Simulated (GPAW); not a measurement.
The system is CeO2.

```
Ce O
1.0
     0.00000    2.70365    2.70365
     2.70365    0.00000    2.70365
     2.70365    2.70365    0.00000
Ce O
1 2
Direct
  0.00000 0.00000 0.00000
  0.75000 0.75000 0.75000
  0.25000 0.25000 0.25000
```

Base run:

* Program: GPAW 26.7.0
* Functional: PBE
* Potentials or basis: GPAW PAW data sets (gpaw-data 1.2.1)
* Cutoff: 800 eV
* Basis: pw
* k mesh: 9 × 9 × 9
* Occupations: fermi-dirac, width 0.05 eV
* Spin: collinear spin, ferromagnetic start
* Starting moments: [1.0, 0.0, 0.0] μB

Its results: band gap on the k mesh 2.01 eV, indirect (least direct gap 2.10 eV); pressure 6.5 GPa; net moment 0.00 μB per cell.

Task: The run is repeated on the same cell with these changes: k mesh from 9 × 9 × 9 to 6 × 6 × 6; hubbard terms from none to Ce f U = 7 eV. What comes out?

Result: Band gap on the k mesh 3.00 eV, indirect (least direct gap 3.15 eV); pressure 7.0 GPa; net moment 0.00 μB per cell.

Several settings changed at once, so the effect can't be laid on one alone.

Caveats: one-centre terms of the f shell are cut off; the magnetic or orbital state may not be the lowest; spin-orbit coupling is left out, which moves the levels of the heavy elements; an odd mesh through Γ misses points on the zone boundary, where band edges often lie (some runs); without U or exact exchange the f levels are misplaced, which can shift volumes (some runs); the mesh misses the band edges, which the band path finds closer together (some runs).

Not every run made on this cell is shown here.

Wall times with 3 atoms in the input: PBE+U band structure, 78 s on one thread of Intel Xeon 6975P-C (Granite Rapids); PBE single point, 79 s on one thread of Arm Neoverse V1. Each time covers all that its run computed. The hosts were shared with other jobs.
